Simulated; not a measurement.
# LiO (Pm-3m): reference runs

How does LiO come out in PBE? The cell is run as given and disturbed.

Program: an electronic-structure code. These are calculated values, not measurements. Logs are shortened: lines on timing, memory, paths and dates and some standing lists are left out, and cuts for length are marked.

## Step 1: The crystal as given

Symmetry: Pm-3m, No. 221, cubic system. Conventional cell: a = 2.538 Å, b = 2.538 Å, c = 2.538 Å, α = 90.00°, β = 90.00°, γ = 90.00°. O (site symmetry m-3m) is surrounded by 8 Li at 2.20 Å. Around Li (site symmetry m-3m) lie 8 O at 2.20 Å.

The cell comes from a database or a generator and needn't be the stable form of this composition.

## Step 2: Single point, PBE

The input, input.yaml:

```yaml
crystal:
  lattice:
    - [2.538121, 0.0, 0.0]
    - [0.0, 2.538121, 0.0]
    - [0.0, 0.0, 2.538121]
  atoms:
    - { symbol: O, position: [0.0, 0.0, 0.0] }
    - { symbol: Li, position: [0.5, 0.5, 0.5] }
kpoints:
  mp_grid: { grid: [10, 10, 10] }
scf:
  occupations: { method: fermi_dirac, width: 0.05 }
hamiltonian:
  xc: pbe
  pseudopotentials: { kind: all_electron, lapw: { basis_error: 0.001 } }
output:
  forces: true
  stress: true
  eigenvalues: true
  populations: true
```

Potentials or basis: all-electron LAPW, scalar-relativistic.

Run with:

```sh
$ dft run input.yaml --threads 1 --pin off --max-ram 3072MiB --backend cpu --events-out ev --progress --plain --runs-dir out
```

What it wrote:

```text
Warning: RAYON_NUM_THREADS=1 ignored (pool sized by the plan → 1); use --threads N
O: projections on atomic orbitals take those of the free atom 1s2 2s2 2p4, of charge +0.00 (hamiltonian.pseudopotentials.projection_atoms)
Li: projections on atomic orbitals take those of the free atom 1s2 2s1, of charge +0.00 (hamiltonian.pseudopotentials.projection_atoms)
LAPW: plane waves up to 7.903 Å⁻¹, error target 1.0e-3 eV per atom; small_component_spin mean_spin; Li in spheres of 0.961 Å, 3 of its electrons in bands, Dirac shells []; O in spheres of 1.237 Å, 6 of its electrons in bands, Dirac shells [] (how accurate: hamiltonian.pseudopotentials.lapw.basis_error, Limitations)
Engine: dft, x86_64-unknown-linux-gnu
Pseudopotentials: kind: all_electron
Pseudopotential: O, LAPW, valence charge 6, lapw/all_electron/scalar/gaussian/O, Koelling and Harmon's equation, gaussian nucleus
Pseudopotential: Li, LAPW, valence charge 3, lapw/all_electron/scalar/gaussian/Li, Koelling and Harmon's equation, gaussian nucleus
Functional definition: PBE
  parameter kappa = 0.804
  parameter beta = 0.06672455060314922
  exchange = pbe_x(kappa = kappa, mu = beta*pi^2/3)
  correlation = pbe_c(beta = beta)
Crystal: 2 atoms, lattice volume = 16.351 Å³
Basis set: ecut = 237.93809952813083 eV, 147 PW (Γ), exchange–correlation at level 2
Bands: 9, of which v1, the nominal top of the filled ones, is band 5 counted from 1 (4 counted from 0)
Symmetry: 48 space group operations
Space group: Pm-3m (ITA 221), of the structure as read, at distance tolerance 2.5e-5 Å
k-points: 56 of 1000
Non-local potential: O, projectors of the file, none
Non-local potential: Li, projectors of the file, none
Initial density: superposition of atomic densities (chi_scale 0.1, normalization cell, long waves kept (reshape's long-wave potential 0.00 eV rms))
Initial wavefunctions: plane waves of lowest kinetic energy (no species holds an atomic orbital)
Functional: x = pbe(κ = 0.804, μ = 0.2195149727645171), c = pbe(β = 0.06672455060314922)
iter 1 solved again at ethr=1.84e-3 eV; its pass at ethr=1.00e-1 eV (dr2=1.65e-1 eV) is discarded
SCF iter   1: F=—  HF=-2252.684535 eV  |F-HF|=—  |Δ(HF+E_count)|=         —  Δρ=2.99e-2  dr2=1.65e-1  ethr=1.84e-3  ⟨swp⟩=2.4  Hψ=3691  notcnv=0
preconditioner: auto → none  [metal: Δε(μ)=0.077 eV  Ē_g=20.151 eV  σ=0.050 eV  W_gap=0.34  n_scr=0 (ndim 8)  ℏωp=24.3 eV  f_vac=0.000  D(μ)=1.96/eV (n_scr^D=26)]
iter 2 solved again at ethr=6.47e-5 eV; its pass at ethr=1.83e-3 eV (dr2=5.82e-3 eV) is discarded
SCF iter   2: F=—  HF=-2252.507436 eV  |F-HF|=—  |Δ(HF+E_count)|=   1.77e-1  Δρ=5.54e-3  dr2=5.83e-3  ethr=6.47e-5  ⟨swp⟩=2.0  Hψ=2685  notcnv=0  defer=2
SCF iter   3: F=—  HF=-2252.495784 eV  |F-HF|=—  |Δ(HF+E_count)|=         —  Δρ=5.22e-3  dr2=5.15e-3  ethr=6.47e-5  ⟨swp⟩=2.0  Hψ=1473  notcnv=0
the basis was enlarged: its passes take 44.8 KiB over the memory plan, 1 of 1 planned eigensolver slots
SCF iter   4: F=—  HF=-2252.496109 eV  |F-HF|=—  |Δ(HF+E_count)|=   3.25e-4  Δρ=1.13e-3  dr2=2.35e-4  ethr=5.72e-5  ⟨swp⟩=2.0  Hψ=1505  notcnv=0
SCF iter   5: F=—  HF=-2252.496196 eV  |F-HF|=—  |Δ(HF+E_count)|=   8.73e-5  Δρ=1.45e-4  dr2=3.59e-6  ethr=2.61e-6  ⟨swp⟩=2.0  Hψ=1282  notcnv=0
SCF iter   6: F=-2252.496242 eV  HF=-2252.496242 eV  |F-HF|=7.86e-9  |Δ(HF+E_count)|=   4.52e-5  Δρ=8.30e-6  dr2=1.12e-8  ethr=3.99e-8  ⟨swp⟩=2.9  Hψ=1359  notcnv=0
SCF 1 converged in 6 iterations: F = -2252.496242 eV  dr2 = 1.12e-8
SCF converged after 6 iterations
Free energy (F): -2252.496242 eV
Harris-Foulkes:  -2252.496242 eV  (|F-HF|=7.86e-9)
Internal energy: -2252.481942 eV  (E = F + TS)
E sigma→0 (E₀):  -2252.489092 eV
Entropy (-TS):   -0.014300 eV (-7.150 meV/atom)
Fermi energy:    3.462995 eV
--- Per-component energies (eV) ---
  E_band       = -98.192793
  E_kinetic    = 2246.213623
  E_xc         = -282.388968
  E_electrostatic = -4216.306597  (all electrons and nuclei)
  E_smearing   = -0.014300  (= −TS)
  E_closure    = 0.000000  (closes the sum)
  E_atoms      = -2243.688132  (free atoms, spherical and without spin; not in F)
  Σ components = -2252.496242   (vs F -2252.496242, Δ=0.00e0)
  Basis errors (estimates in eV, not in F): energy 2.2e-4 per atom: plane waves 1.8e-4 (1.3e-4 summed), levels above the bands 4.7e-173, relativity 2.6e-9, radial functions 3.8e-5, core shells 2.9e-8; eigenvalues (radial functions only) 6.9e-5; not estimated: angular momenta, meshes, grids; target (lapw.basis_error) 1.0e-3; muffin-tin radii Li 0.961 Å, O 1.237 Å
--- Forces (eV/Å), atoms counted from 1 ---
  atom   1  O     -0.00000000    -0.00000000     0.00000000
  atom   2  Li     0.00000000     0.00000000    -0.00000000
  max |Σ_I F_I| component: 1.03e-33 eV/Å
--- Stress (GPa, compression-positive) ---
       -4.334054      -0.000000       0.000000
       -0.000000      -4.334054       0.000000
        0.000000       0.000000      -4.334054
  P = ⅓ Tr σ = -4.3341 GPa (-43.341 kbar)
--- Band table (eV; the first three rows and the last of 56) ---
  k-point 0: bands = ["-39.8482", "-14.1249", "3.2766", "3.2766", "3.2766", "12.1101", "20.6152", "20.6152", "24.1350"]
  k-point 1: bands = ["-39.8430", "-14.0547", "2.8004", "3.3283", "3.3283", "12.3338", "19.8958", "20.8458", "24.0140"]
  k-point 2: bands = ["-39.8297", "-13.8630", "1.6880", "3.4664", "3.4664", "12.7357", "18.9483", "21.5361", "23.6699"]
  k-point 55: bands = ["-39.7095", "-11.4966", "1.1618", "1.1618", "1.1618", "13.1981", "13.1981", "13.1981", "28.2784"]
--- Löwdin populations: 2 sites ---
  site symbol       q [e]
     0      O      8.6861
     1     Li      2.2542
  spilling = 0.005423 (of n_electrons = 11.000000)
```

Wall time 4.9 s (1 thread of Intel Xeon Platinum 8488C (Sapphire Rapids), shared host); peak memory 0.26 GiB.

Results:

```
Free energy            : -2252.4962 eV
Pressure               : -4.3 GPa
Band gap on the k mesh : none (metal or under the smearing width)
Loewdin charges        : O -0.69; Li +0.75 e
```

Caveat: an odd number of electrons without spin polarisation forces a metal; a magnetic or distorted state may lie lower.

## Step 3: Equation of state, PBE

Potentials or basis: all-electron LAPW, scalar-relativistic.

No new run: the results of the series are fitted here.

Results:

- Equilibrium volume: 7.74 Å³/atom
- Bulk modulus: 89 GPa
- Pressure derivative of the bulk modulus: 4.2

Energy against volume, from the lowest point:
```
volume (Å³/atom)  energy (meV/atom)
           7.685               0.00
           7.848               0.32
           8.012               2.42
           8.175               6.11
           8.339              11.22
           8.502              17.60
           8.666              25.13
```

## Step 4: Single point, PBE (atoms moved at random, drawn with an rms of 0.05 Å)

input.yaml: that of step 2 with these lines changed.

```diff
@@ -6,4 +6,4 @@
   atoms:
-    - { symbol: O, position: [0.0, 0.0, 0.0] }
-    - { symbol: Li, position: [0.5, 0.5, 0.5] }
+    - { symbol: O, position: [-0.005483, 0.009078, -0.000292] }
+    - { symbol: Li, position: [0.480694, 0.493358, 0.502315] }
 kpoints:
```

Run with:

```sh
$ dft run input.yaml --threads 1 --pin off --max-ram 3072MiB --backend cpu --events-out ev --progress --plain --runs-dir out
```

Run time: 44 s. Hardware: 1 thread of Intel Xeon Platinum 8488C (Sapphire Rapids), shared host; peak memory 0.49 GiB.

It converged, with:

```
Free energy            : -2252.4945 eV
Pressure               : -4.2 GPa
Largest force          : 0.062 eV/Å
Band gap on the k mesh : none (metal or under the smearing width)
Loewdin charges        : O -0.69; Li +0.75 e
```

Forces on the atoms (eV/Å):
```
O   -0.041 -0.046  0.008
Li   0.041  0.046 -0.008
```

Stress tensor (GPa, compression positive):
```
-4.26  0.10 -0.02
 0.10 -4.27 -0.02
-0.02 -0.02 -4.20
```

Levels at points of the mesh, in eV from the Fermi level:
```csv
k point,band 2,band 3,band 4,band 5,band 6,band 7
"(0.00, 0.00, 0.00)",-17.59,-0.19,-0.19,-0.18,8.64,17.12
"(0.00, 0.00, -0.50)",-16.76,-4.19,0.39,0.39,9.52,14.66
"(0.00, -0.50, 0.00)",-16.76,-4.20,0.39,0.39,9.52,14.68
"(0.00, -0.50, -0.50)",-15.76,-3.66,-3.66,0.78,11.90,13.95
"(-0.50, 0.00, 0.00)",-16.76,-4.20,0.39,0.39,9.52,14.68
"(-0.50, 0.00, -0.50)",-15.76,-3.66,-3.66,0.78,11.91,13.95
"(-0.50, -0.50, 0.00)",-15.76,-3.66,-3.66,0.78,11.85,13.94
"(-0.50, -0.50, -0.50)",-14.96,-2.30,-2.30,-2.30,9.74,9.75
```

Caveat: an odd number of electrons without spin polarisation forces a metal; a magnetic or distorted state may lie lower.

## Step 5: Summary

```tsv
task	cell	cutoff (eV)	basis error allowed	gap on the mesh (eV)	pressure (GPa)
single point	as given	238	0.001 eV/atom	none	-4.3
equation of state	as given	-	0.0005 eV/atom	-	-
single point	atoms moved at random, drawn with an rms of 0.05 Å	247	0.001 eV/atom	none	-4.2
```

Alike in all rows: level PBE; potentials or basis all-electron LAPW, scalar-relativistic; no spin polarisation; k mesh 10 × 10 × 10; smearing fermi-dirac 0.05 eV.

Caveats: an odd number of electrons without spin polarisation forces a metal (some runs); a magnetic or distorted state may lie lower (some runs).

Compare energies only between runs with the same functional and basis.
